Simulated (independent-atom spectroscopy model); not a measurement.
Simulated ion backscattering from a thin film (Rutherford cross sections with L'Ecuyer screening, mean atomic weights, no energy loss or resonances); ideal resolution, and atoms about as light as the ion give no peak. Conditions: 2 MeV ⁴He ions, scattering angle 160°.

**Question.** Every element of the compound shows at least one peak. Which elements are present, and in what ratio?

```
energy (keV)  relative intensity
         742                 9.8
        1507                13.3
        1534               100.0
```

In this model the signal per atom, relative to the largest, is 0.0732 for the peak at 742, 0.797 for the peak at 1507, 1.00 for the peak at 1534.

**Answer.** MnNi₆O₈. Assignments: 742 O, 1507 Mn, 1534 Ni. Intensity over signal per atom gives O 9.8/0.0732 ≈ 130, Mn 13.3/0.797 ≈ 17, Ni 100.0/1.00 ≈ 100, in the ratio 8 : 1 : 6.
